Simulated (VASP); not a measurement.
# WS2 in VASP: a series of runs

One slab, WS2, is run at these levels: PBE+D3(BJ); tasks: relaxation of cell and atoms.

All numbers are computed with VASP 6.6.1; they aren't measurements. Logs are shortened: lines on timing, memory, paths and dates and some standing lists are left out, and cuts for length are marked.

### Step 1. The slab as given

The cell holds a slab with vacuum, 12 atoms: a = 3.180 Å, b = 3.180 Å, c = 39.875 Å, α = 90.00°, β = 90.00°, γ = 120.00°.

### Step 2. Relaxation of cell and atoms, PBE+D3(BJ)

Contents of INCAR:

```
SYSTEM = WS2
ALGO = Normal
EDIFF = 1E-6
EDIFFG = -0.01
ENCUT = 600
GGA = PE
IBRION = 2
ISIF = 3
ISMEAR = 0
IVDW = 12
KPAR = 8
LASPH = .True.
LATTICE_CONSTRAINTS = .TRUE. .TRUE. .FALSE.
LCHARG = .False.
LREAL = .False.
LWAVE = .False.
NELM = 80
NSW = 90
PREC = Accurate
SIGMA = 0.03
```

Contents of KPOINTS:

```
k-points
0
Gamma
  12 12 1
  0 0 0
```

Contents of POSCAR:

```
WS2
1.0
    3.1800000000      0.0000000000      0.0000000000
   -1.5900000000      2.7539607800      0.0000000000
    0.0000000000      0.0000000000     39.8750000000
S W
8 4
Direct
    0.3333333300      0.6666666700      0.2257053300
    0.3333333300      0.6666666700      0.3040752400
    0.6666666700      0.3333333300      0.3824451400
    0.6666666700      0.3333333300      0.4608150500
    0.3333333300      0.6666666700      0.5391849500
    0.3333333300      0.6666666700      0.6175548600
    0.6666666700      0.3333333300      0.6959247600
    0.6666666700      0.3333333300      0.7742946700
    0.6666666700      0.3333333300      0.2648902800
    0.3333333300      0.6666666700      0.4216300900
    0.6666666700      0.3333333300      0.5783699100
    0.3333333300      0.6666666700      0.7351097200
```

Potentials or basis: VASP PAW PBE potentials, release 64 (S, W_sv).

On the command line:

```bash
> cat potpaw_PBE.64/S/POTCAR potpaw_PBE.64/W_sv/POTCAR > POTCAR
> mpirun -np 8 vasp_std > vasp.out
```

OUTCAR:

```text
SYSTEM = WS2
   EDIFF = 1E-6
   EDIFFG = -0.01
   ENCUT = 600
   GGA = PE
   IBRION = 2
   ISIF = 3
   ISMEAR = 0
   IVDW = 12
   LASPH = .True.
   LREAL = .False.
   NELM = 80
   NSW = 90
   PREC = Accurate
 IVDW          = 12

 ion  position               nearest neighbor table
   1  0.333  0.667  0.226-   9 2.41   9 2.41   9 2.41
   2  0.333  0.667  0.304-   9 2.41   9 2.41   9 2.41
   3  0.667  0.333  0.382-  10 2.41  10 2.41  10 2.41
   4  0.667  0.333  0.461-  10 2.41  10 2.41  10 2.41
   5  0.333  0.667  0.539-  11 2.41  11 2.41  11 2.41
   6  0.333  0.667  0.618-  11 2.41  11 2.41  11 2.41
   7  0.667  0.333  0.696-  12 2.41  12 2.41  12 2.41
   8  0.667  0.333  0.774-  12 2.41  12 2.41  12 2.41
   9  0.667  0.333  0.265-   1 2.41   1 2.41   1 2.41   2 2.41   2 2.41   2 2.41
  10  0.333  0.667  0.422-   3 2.41   3 2.41   3 2.41   4 2.41   4 2.41   4 2.41
  11  0.667  0.333  0.578-   6 2.41   6 2.41   6 2.41   5 2.41   5 2.41   5 2.41
  12  0.333  0.667  0.735-   8 2.41   8 2.41   8 2.41   7 2.41   7 2.41   7 2.41

  LATTYP: Found a hexagonal cell.
 ALAT       =     3.1800000000
 C/A-ratio  =    12.5393081761

  Lattice vectors:

 A1 = (   3.1800000000,   0.0000000000,   0.0000000000)
 A2 = (  -1.5900000000,   2.7539607800,   0.0000000000)
 A3 = (   0.0000000000,   0.0000000000,  39.8750000000)

Analysis of symmetry for initial positions (statically):
=====================================================================
 Subroutine PRICEL returns:
 Original cell was already a primitive cell.

 Routine SETGRP: Setting up the symmetry group for a
 hexagonal supercell.

 Subroutine GETGRP returns: Found 12 space group operations
 (whereof 12 operations were pure point group operations)
 out of a pool of 24 trial point group operations.

The static configuration has the point symmetry D_3d.

Analysis of symmetry for dynamics (positions and initial velocities):
=====================================================================
 Subroutine PRICEL returns:
 Original cell was already a primitive cell.

 Routine SETGRP: Setting up the symmetry group for a
 hexagonal supercell.

 Subroutine GETGRP returns: Found 12 space group operations
 (whereof 12 operations were pure point group operations)
 out of a pool of 24 trial point group operations.

The dynamic configuration has the point symmetry D_3d.

 Subroutine INISYM returns: Found 12 space group operations
 (whereof 12 operations are pure point group operations),
 and found     1 'primitive' translations

----------------------------------------------------------------------------------------

                                     Primitive cell

  volume of cell :     349.2091

  direct lattice vectors                    reciprocal lattice vectors
     3.180000000  0.000000000  0.000000000     0.314465409  0.181556689  0.000000000
    -1.590000000  2.753960780  0.000000000     0.000000000  0.363113377  0.000000000
     0.000000000  0.000000000 39.875000000     0.000000000  0.000000000  0.025078370

  length of vectors
     3.180000000  3.179999997 39.875000000     0.363113377  0.363113377  0.025078370

  position of ions in fractional coordinates (direct lattice)
     0.333333330  0.666666670  0.225705330
     0.333333330  0.666666670  0.304075240
     0.666666670  0.333333330  0.382445140
     0.666666670  0.333333330  0.460815050
     0.333333330  0.666666670  0.539184950
     0.333333330  0.666666670  0.617554860
     0.666666670  0.333333330  0.695924760
     0.666666670  0.333333330  0.774294670
     0.666666670  0.333333330  0.264890280
     0.333333330  0.666666670  0.421630090
     0.666666670  0.333333330  0.578369910
     0.333333330  0.666666670  0.735109720

  ion indices of the primitive-cell ions
   primitive index   ion index
                 1           1
                 2           2
                 3           3
                 4           4
                 5           5
                 6           6
                 7           7
                 8           8
                 9           9
                10          10
                11          11
                12          12

----------------------------------------------------------------------------------------

 KPOINTS: k-points

Automatic generation of k-mesh.
 Grid dimensions read from file:
 generate k-points for:   12   12    1

 Generating k-lattice:

  Cartesian coordinates                     Fractional coordinates (reciprocal lattice)
     0.026205451  0.015129724  0.000000000     0.083333333  0.000000000  0.000000000
     0.000000000  0.030259448  0.000000000     0.000000000  0.083333333  0.000000000
     0.000000000  0.000000000  0.025078370     0.000000000  0.000000000  1.000000000

  Length of vectors
     0.030259448  0.030259448  0.025078370

  Shift w.r.t. Gamma in fractional coordinates (k-lattice)
     0.000000000  0.000000000  0.000000000

 Subroutine IBZKPT returns following result:
 ===========================================

 Found     19 irreducible k-points:

 Following reciprocal coordinates:
            Coordinates               Weight
  0.000000  0.000000  0.000000      1.000000
  0.083333 -0.000000  0.000000      6.000000
  0.166667 -0.000000  0.000000      6.000000
  0.250000  0.000000  0.000000      6.000000
  0.333333 -0.000000  0.000000      6.000000
  0.416667 -0.000000  0.000000      6.000000
[... 11 lines left out ...]
  0.333333  0.250000  0.000000     12.000000
  0.333333  0.333333  0.000000      2.000000
   k-points           NKPTS =     19   k-points in BZ     NKDIM =     19   number of bands    NBANDS=     62
   number of dos      NEDOS =    301   number of ions     NIONS =     12
   total plane-waves  NPLWV = 250880
   dimension x,y,z NGX =    28 NGY =   28 NGZ =  320
   dimension x,y,z NGXF=    56 NGYF=   56 NGZF=  640
   ions per type =               8   4
   NGX,Y,Z   is equivalent  to a cutoff of  14.64, 14.64, 13.34 a.u.
   NGXF,Y,Z  is equivalent  to a cutoff of  29.28, 29.28, 26.68 a.u.
 SYSTEM =  WS2
   PREC   = accura    normal or accurate (medium, high low for compatibility)
   ISTART =      0    job   : 0-new  1-cont  2-samecut
   ICHARG =      2    charge: 1-file 2-atom 10-const
   ISPIN  =      1    spin polarized calculation?
   LNONCOLLINEAR =      F non collinear calculations
   LSORBIT =      F    spin-orbit coupling
   LASPH  =      T    aspherical Exc in radial PAW
   ENCUT  =  600.0 eV  44.10 Ry    6.64 a.u.   6.35  6.35 79.64*2*pi/ulx,y,z
   NELM   =     80;   NELMIN=  2; NELMDL= -5     # of ELM steps
   EDIFF  = 0.1E-05   stopping-criterion for ELM
   LREAL  =      F    real-space projection
   EDIFFG = -.1E-01   stopping-criterion for IOM
   NSW    =     90    number of steps for IOM
   IBRION =      2    ionic relax: 0-MD 1-quasi-New 2-CG
   NFREE  =      1    steps in history (QN), initial steepest desc. (CG)
   ISIF   =      3    stress and relaxation
   ISYM   =      2    0-nonsym 1-usesym 2-fastsym
   POTIM  = 0.5000    time-step for ionic-motion
   TEBEG  =    0.0;   TEEND  =   0.0 temperature during run
   PSTRESS=    0.0 pullay stress
   NELECT =     104.0000    total number of electrons
   NUPDOWN=      -1.0000    fix difference up-down
   EMIN   =  10.00;   EMAX   =-10.00  energy-range for DOS
   EFERMI =   0.00;   METHOD = LEGACY
   ISMEAR =     0;   SIGMA  =   0.03  broadening in eV -4-tet -1-fermi 0-gaus
   EFERMI_NEDOS =   21; number of points for ismear=-14 and -15
   IALGO  =     38    algorithm
   IMIX   =      4    mixing-type and parameters
     AMIX     =   0.40;   BMIX     =  1.00
     AMIX_MAG =   1.60;   BMIX_MAG =  1.00
  volume/ion in A,a.u.               =      29.10       196.38
  Fermi-wavevector in a.u.,A,eV,Ry     =   1.093262  2.065965 16.261968  1.195221
  Thomas-Fermi vector in A             =   2.229543
   LORBIT       =      0    0 simple, 1 ext, 2 COOP (PROOUT), +10 PAW based schemes
   GGA     = PE    functional components
   LHFCALC =     F    Hartree Fock is set to
   AEXX    =    0.0000 exact exchange contribution
   IVDW    =    12    specifies the selected vdW correction
   LEPSILON=     F    determine dielectric tensor
   LRPA    =     F    only Hartree local field effects (RPA)
 conjugate gradient relaxation of ions
 non-spin polarized calculation
 Gauss-broadening in eV      SIGMA  =   0.03
  energy-cutoff  :      600.00
  volume of cell :      349.21
 maximum number of plane-waves:     11721
 NGX is ok and might be reduce to    28
   NGX = 13   NGY = 13   NGZ =159

--------------------------------------- Ionic step        1  -------------------------------------------

 number of electron     103.9999996 magnetization

 Free energy of the ion-electron system (eV)
  ---------------------------------------------------
  ext. energy  EPLUGINS =         0.00000000
  ---------------------------------------------------
  free energy    TOTEN  =       -94.59158924 eV

  energy without entropy =      -94.59158924  energy(sigma->0) =      -94.59158924

------------------------ aborting loop because EDIFF is reached ----------------------------------------

 Edisp (eV)   -4.63557

 E8    (eV) :    -1.9793

  FORCE on cell =-STRESS in cart. coord.  units (eV):
  Direction    XX          YY          ZZ          XY          YZ          ZX
  --------------------------------------------------------------------------------------
  -------------------------------------------------------------------------------------
  Total      -2.64010    -2.64010     0.09798    -0.00000     0.00000     0.00000
  in kB     -12.11283   -12.11283     0.44954    -0.00000     0.00000     0.00000
  external pressure =       -7.93 kB  Pullay stress =        0.00 kB
[... 127 lines left out ...]
  FREE ENERGIE OF THE ION-ELECTRON SYSTEM (eV)
  ---------------------------------------------------
  free  energy   TOTEN  =       -99.2487093686 eV

  energy  without entropy=      -99.2487093686  energy(sigma->0) =      -99.24870937

[... ionic steps 4 to 68 ...]

--------------------------------------- Ionic step       69  -------------------------------------------

 number of electron     103.9999996 magnetization

------------------------ aborting loop because EDIFF is reached ----------------------------------------

 Edisp (eV)   -4.79493

 E8    (eV) :    -2.0480
[... 89 lines left out ...]
  energy  without entropy=      -99.2765794397  energy(sigma->0) =      -99.27657944

--------------------------------------- Ionic step       71  -------------------------------------------

 number of electron     103.9999996 magnetization

 Free energy of the ion-electron system (eV)
  ---------------------------------------------------
  ext. energy  EPLUGINS =         0.00000000
  ---------------------------------------------------
  free energy    TOTEN  =       -94.48027681 eV

  energy without entropy =      -94.48027681  energy(sigma->0) =      -94.48027681

 E-fermi :   2.7661     XC(G=0):  -7.0183

 val. band max:        2.6443840854   @ k =   0.0000   0.0000   0.0000
 cond. band min:       3.7373214427   @ k =   0.1667   0.1667   0.0000
 fundamental gap:      1.0929373572
 Fermi energy:         2.7661462700

 k-point     1 :       0.0000    0.0000    0.0000
  band No.  band energies     occupation
      1     -71.9136      2.00000
      2     -71.9136      2.00000
      3     -71.9113      2.00000
      4     -71.9113      2.00000
      5     -36.1692      2.00000
      6     -36.1691      2.00000
[... 1267 lines left out ...]
  FREE ENERGIE OF THE ION-ELECTRON SYSTEM (eV)
  ---------------------------------------------------
  free  energy   TOTEN  =       -99.2766553530 eV

  energy  without entropy=      -99.2766553530  energy(sigma->0) =      -99.27665535

 reached required accuracy - stopping structural energy minimisation
```

It took 46 min on 8 MPI ranks of Intel Xeon 6975P-C (Granite Rapids), shared host; peak memory 0.86 GiB.

Results:

```
Free energy                            : -99.2767 eV
Relaxed volume                         : 28.66 Å³/atom
Relaxed cell                           : a = 3.156 Å, b = 3.156 Å, c = 39.875 Å, α = 90.00°, β = 90.00°, γ = 120.00°
Space group after relaxing (to 0.05 Å) : P-3m1 (No. 164)
Energy gained by relaxing              : 4.1 meV/atom
Ionic steps                            : 71
Largest force after relaxing           : 0.009 eV/Å
Band gap on the k mesh                 : 1.09 eV, indirect (least direct gap 1.85 eV)
Dispersion energy per atom             : -0.400 eV
```

Forces on the atoms (eV/Å):
```
S    0.000  0.000 -0.001
S    0.000  0.000  0.008
S    0.000  0.000  0.006
S    0.000  0.000  0.009
S    0.000  0.000 -0.009
S    0.000  0.000 -0.006
S    0.000  0.000 -0.008
S    0.000  0.000  0.001
W    0.000  0.000  0.008
W    0.000  0.000 -0.003
W    0.000  0.000  0.003
W    0.000  0.000 -0.008
```

Step by step:
```tsv
step	energy change (eV)	largest force (eV/Å)	pressure (GPa)	volume (Å³)
1	0.0000	0.1503	-0.79	349.21
3	-0.0215	0.2412	0.33	344.22
5	-0.0307	0.0260	-0.23	343.47
7	-0.0313	0.0362	-0.18	343.29
9	-0.0325	0.0935	0.02	342.50
11	-0.0326	0.0937	0.02	342.50
13	-0.0331	0.0966	0.00	342.53
15	-0.0347	0.1056	-0.06	342.62
17	-0.0384	0.1542	-0.29	342.99
19	-0.0400	0.1716	-0.31	343.11
21	-0.0434	0.0832	0.01	343.31
23	-0.0443	0.0668	-0.09	343.25
25	-0.0452	0.0438	-0.06	343.93
27	-0.0454	0.0528	-0.04	343.95
29	-0.0459	0.0385	-0.06	343.91
31	-0.0469	0.0698	-0.13	343.75
33	-0.0475	0.0359	-0.08	343.50
35	-0.0476	0.0206	-0.08	343.54
37	-0.0477	0.0384	-0.12	343.72
39	-0.0477	0.0134	-0.10	343.63
41	-0.0478	0.0133	-0.08	343.72
43	-0.0478	0.0152	-0.13	343.91
45	-0.0478	0.0140	-0.10	343.82
47	-0.0479	0.0297	-0.06	343.82
49	-0.0481	0.0300	-0.08	343.83
51	-0.0484	0.0474	-0.18	343.91
53	-0.0485	0.0441	-0.17	343.86
55	-0.0487	0.0405	-0.13	343.65
57	-0.0488	0.0331	-0.11	343.60
59	-0.0489	0.0235	-0.05	343.58
61	-0.0489	0.0147	-0.08	343.85
63	-0.0490	0.0167	-0.07	343.90
65	-0.0491	0.0391	-0.06	343.96
67	-0.0492	0.0296	-0.05	343.96
69	-0.0493	0.0395	-0.03	343.96
71	-0.0495	0.0086	-0.08	343.93
```

Final structure:
```yaml
crystal:
  lattice:
    - [3.15588, 0.00000, 0.00000]
    - [-1.57794, 2.73307, 0.00000]
    - [0.00000, 0.00000, 39.87500]
  atoms:
    - { symbol: S, position: [0.33333, 0.66667, 0.23043] }
    - { symbol: S, position: [0.33333, 0.66667, 0.30949] }
    - { symbol: S, position: [0.66667, 0.33333, 0.38367] }
    - { symbol: S, position: [0.66667, 0.33333, 0.46267] }
    - { symbol: S, position: [0.33333, 0.66667, 0.53733] }
    - { symbol: S, position: [0.33333, 0.66667, 0.61633] }
    - { symbol: S, position: [0.66667, 0.33333, 0.69051] }
    - { symbol: S, position: [0.66667, 0.33333, 0.76957] }
    - { symbol: W, position: [0.66667, 0.33333, 0.26998] }
    - { symbol: W, position: [0.33333, 0.66667, 0.42317] }
    - { symbol: W, position: [0.66667, 0.33333, 0.57683] }
    - { symbol: W, position: [0.33333, 0.66667, 0.73002] }
```

Caveat: spin-orbit coupling is left out, which moves the levels of the heavy elements. As with any semilocal functional, this PBE gap is likely too small.

### Step 3. Relaxation of cell and atoms, PBE+D3(BJ)

This run uses another cell than the first one, of 28.66 Å³/atom, 0.985 times its volume.

Changes to INCAR since step 2:

```diff
@@ -2,4 +2,4 @@
 ALGO = Normal
-EDIFF = 1E-6
-EDIFFG = -0.01
+EDIFF = 1E-7
+EDIFFG = -0.005
 ENCUT = 600
```

KPOINTS is that of step 2.

Contents of POSCAR:

```
WS2                                     
1.0
    3.1558777616      0.0000000000      0.0000000000
   -1.5779388808      2.7330703088      0.0000000000
    0.0000000000      0.0000000000     39.8750000000
  S               W             
     8     4
Direct
     0.3333333300000021    0.6666666699999979    0.2304343935804072
     0.3333333300000021    0.6666666699999979    0.3094859558551994
     0.6666666699999979    0.3333333300000021    0.3836655045481117
     0.6666666699999979    0.3333333300000021    0.4626721550410843
     0.3333333300000021    0.6666666699999979    0.5373278449589154
     0.3333333300000021    0.6666666699999979    0.6163344954518881
     0.6666666699999979    0.3333333300000021    0.6905140441448001
     0.6666666699999979    0.3333333300000021    0.7695656064195929
     0.6666666699999979    0.3333333300000021    0.2699799595189397
     0.3333333300000021    0.6666666699999979    0.4231732069759821
     0.6666666699999979    0.3333333300000021    0.5768267930240181
     0.3333333300000021    0.6666666699999979    0.7300200404810598
```

Potentials or basis: VASP PAW PBE potentials, release 64 (S, W_sv).

On the command line:

```bash
> cat potpaw_PBE.64/S/POTCAR potpaw_PBE.64/W_sv/POTCAR > POTCAR
> mpirun -np 8 vasp_std > vasp.out
```

Run time: 31 min. Hardware: 8 MPI ranks of Intel Xeon 6975P-C (Granite Rapids), shared host; peak memory 0.85 GiB.

It converged, with:

* Free energy: -99.2773 eV
* Relaxed volume: 28.65 Å³/atom
* Relaxed cell: a = 3.155 Å, b = 3.155 Å, c = 39.875 Å, α = 90.00°, β = 90.00°, γ = 120.00°
* Space group after relaxing (to 0.05 Å): P-3m1 (No. 164)
* Energy gained by relaxing: 0.1 meV/atom
* Ionic steps: 41
* Band gap on the k mesh: 1.06 eV, indirect (least direct gap 1.85 eV)
* Dispersion energy per atom: -0.402 eV

Forces in eV/Å, atoms in the order of the input:
```
S    0.000  0.000  0.001
S    0.000  0.000  0.002
S    0.000  0.000 -0.002
S    0.000  0.000  0.002
S    0.000  0.000 -0.002
S    0.000  0.000  0.002
S    0.000  0.000 -0.002
S    0.000  0.000 -0.001
W    0.000  0.000 -0.002
W    0.000  0.000  0.003
W    0.000  0.000 -0.003
W    0.000  0.000  0.002
```

Step by step:
```csv
step,energy change (eV),largest force (eV/Å),pressure (GPa),volume (Å³)
1,0.0000,0.0087,-0.09,343.93
3,0.0000,0.0115,-0.05,343.80
5,0.0000,0.0053,-0.06,343.74
7,-0.0001,0.0131,-0.07,343.69
9,-0.0002,0.0200,-0.07,343.61
11,-0.0003,0.0371,-0.07,343.51
13,-0.0003,0.0307,-0.06,343.52
15,-0.0005,0.0340,-0.05,343.57
17,-0.0007,0.0122,-0.05,343.72
19,-0.0008,0.0106,-0.04,343.85
21,-0.0008,0.0106,-0.04,343.87
23,-0.0008,0.0128,-0.03,343.90
25,-0.0009,0.0119,-0.02,343.89
27,-0.0009,0.0084,-0.02,343.88
29,-0.0009,0.0088,-0.03,343.85
31,-0.0009,0.0090,-0.02,343.74
33,-0.0010,0.0147,-0.01,343.69
35,-0.0010,0.0202,-0.01,343.66
37,-0.0011,0.0120,-0.03,343.75
39,-0.0011,0.0102,-0.02,343.81
41,-0.0011,0.0026,-0.01,343.84
```

Final structure:
```
S W
1.0
     3.15546    0.00000    0.00000
    -1.57773    2.73271    0.00000
     0.00000    0.00000   39.87500
S W
8 4
Cartesian
  0.0000 1.8218 9.2352
  0.0000 1.8218 12.3875
  1.5777 0.9109 15.3219
  1.5777 0.9109 18.4709
  0.0000 1.8218 21.4041
  0.0000 1.8218 24.5531
  1.5777 0.9109 27.4875
  1.5777 0.9109 30.6398
  1.5777 0.9109 10.8123
  0.0000 1.8218 16.8964
  1.5777 0.9109 22.9786
  0.0000 1.8218 29.0627
```

Levels at points of the mesh, in eV from the valence-band top:
| k point | band 49 | band 50 | band 51 | band 52 | band 53 | band 54 | band 55 | band 56 |
| --- | --- | --- | --- | --- | --- | --- | --- | --- |
| (0.00, 0.00, 0.00) | -1.05 | -0.57 | -0.21 | 0.00 | 2.33 | 2.33 | 2.33 | 2.33 |
| (0.50, 0.00, 0.00) | -1.67 | -1.60 | -1.53 | -1.50 | 2.36 | 2.38 | 2.39 | 2.40 |

Caveat: spin-orbit coupling is left out, which moves the levels of the heavy elements.
